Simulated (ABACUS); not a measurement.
The system is Ag2S.

```
Ag S
1.0
     0.00000    3.12399    3.12399
     3.12399    0.00000    3.12399
     3.12399    3.12399    0.00000
Ag S
2 1
Direct
  0.25000 0.25000 0.25000
  0.75000 0.75000 0.75000
  0.00000 0.00000 0.00000
```

The cell is a database's computed one.

| Property | Result |
| --- | --- |
| Program | ABACUS 3.10.1 |
| Task | relaxation of cell and atoms |
| Functional | rPW86PBE |
| Potentials or basis | GBRV ultrasoft 1.5 PBE |
| Cutoff | 544 eV |
| Density cutoff | 4354 eV |
| Basis | plane waves |
| k mesh | 6 × 6 × 6 |
| Occupations | fermi-dirac, width 0.05 eV |
| Spin | no spin polarisation |

At the start: pressure 3.1 GPa; volume 20.33 Å³/atom.

Task: Where does the relaxation end?

Result: Over 3 steps the energy falls by 9.2 meV/atom and the volume is 21.34 Å³/atom (+5.0 %); space group Fm-3m (No. 225, to 0.05 Å).

Step by step:
| step | energy change (eV) | largest force (eV/Å) | pressure (GPa) | volume (Å³) |
| --- | --- | --- | --- | --- |
| 1 | 0.0000 | 0.0000 | 3.07 | 60.98 |
| 2 | -0.0268 | 0.0000 | -0.47 | 64.61 |
| 3 | -0.0276 | 0.0000 | 0.04 | 64.03 |

Final structure:
```
Ag S
1.0
     0.00000    3.17522    3.17522
     3.17522    0.00000    3.17522
     3.17522    3.17522    0.00000
Ag S
2 1
Cartesian
  1.5876 1.5876 1.5876
  4.7628 4.7628 4.7628
  0.0000 0.0000 0.0000
```

Caveat: there are fewer bands than atomic start orbitals, so a level may be missed at k points of high symmetry; the potentials were made for another functional, which shifts forces and pressure.

Timing: the rPW86PBE cell relaxation behind this (3 atoms in its input) needed 58 s (wall time) on 4 MPI ranks of Intel Xeon Platinum 8488C (Sapphire Rapids). Command: `OMP_NUM_THREADS=1 mpirun -np 4 abacus > log`. The host was shared with other jobs, which can slow a run.
